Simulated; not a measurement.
# Infrared modes and screening in BaAlSiH (P3m1)

Perturbation theory with PBEsol on the PBEsol cell, ground state and force constants on a 6×6×4 mesh. (Simulation; spin polarisation is off.)

The symmetry is P3m1 (No. 156, trigonal); a = 4.301 Å, c = 5.066 Å in the conventional setting, 20.29 Å³ an atom. Around Ba lie 3 H at 2.56 Å and 6 Si at 3.41–3.69 Å; around Al lie 1 H at 1.75 Å and 3 Si at 2.51 Å; around Si lie 3 Al at 2.51 Å and 6 Ba at 3.41–3.69 Å; around H lie 1 Al at 1.75 Å and 3 Ba at 2.56 Å.

```xyz
4
Lattice="4.3013 0.0000 0.0000 -2.1507 3.7250 0.0000 0.0000 0.0000 5.0656" Properties=species:S:1:pos:R:3 pbc="T T T"
Ba    0.0000    0.0000    0.0250
Al    2.1507    1.2417    2.3773
Si    0.0000    2.4834    2.7557
H     2.1507    1.2417    0.6315
```

Optical modes without the longitudinal term:
```
ω (cm⁻¹)  degeneracy  IR intensity, summed over the level ((D/Å)²/amu)
     146           2                                              0.95
     154           1                                              4.31
     222           1                                              0.85
     392           2                                             26.92
     864           2                                             80.88
    1234           1                                             53.88
```

The zone-centre optical frequencies run from 146 to 1234 cm⁻¹, none imaginary (the rest of the zone wasn't tested). With the long-range field the highest mode reaches 1277 cm⁻¹. The program warns that the force constants, and all that is formed from them, aren't settled on this k mesh. Of the real levels 6 are infrared active, the strongest at 864 cm⁻¹.

ε∞: 15.95 along x and y, 13.40 along z. With the ions relaxed, ε⁰ is 20.3 along x and y, 19.5 along z. Born charges, averaged over directions: Ba +1.87, Al +2.16, Si -2.62, H -1.41 e.

For comparison, on the r2SCAN cell the mean ε∞ is 12.03 with r2SCAN (ground state on 6×6×4; least gap 0.97 eV), 14.02 with PBE.

Spin-orbit coupling is left out.

Time and hardware: 8 timed runs behind this took 13 s to 2.8 min of wall time each (median 27 s), on 2 threads of Arm Neoverse V1. Of these: PBE band structure (4 atoms), 13 s; PBE relaxation (4 atoms), 16 s; PBEsol relaxation (4 atoms), 17 s; r2SCAN single point (4 atoms), 23 s; r2SCAN relaxation (4 atoms), 31 s; PBEsol phonon run, 79 s. Launch command: `dft run input.yaml --threads 2 --pin off --max-ram 2211MiB --backend cpu --events-out ev --progress --plain --runs-dir out`. This isn't a like-for-like benchmark. The hosts were shared, so the times are rough. The program was a development build.
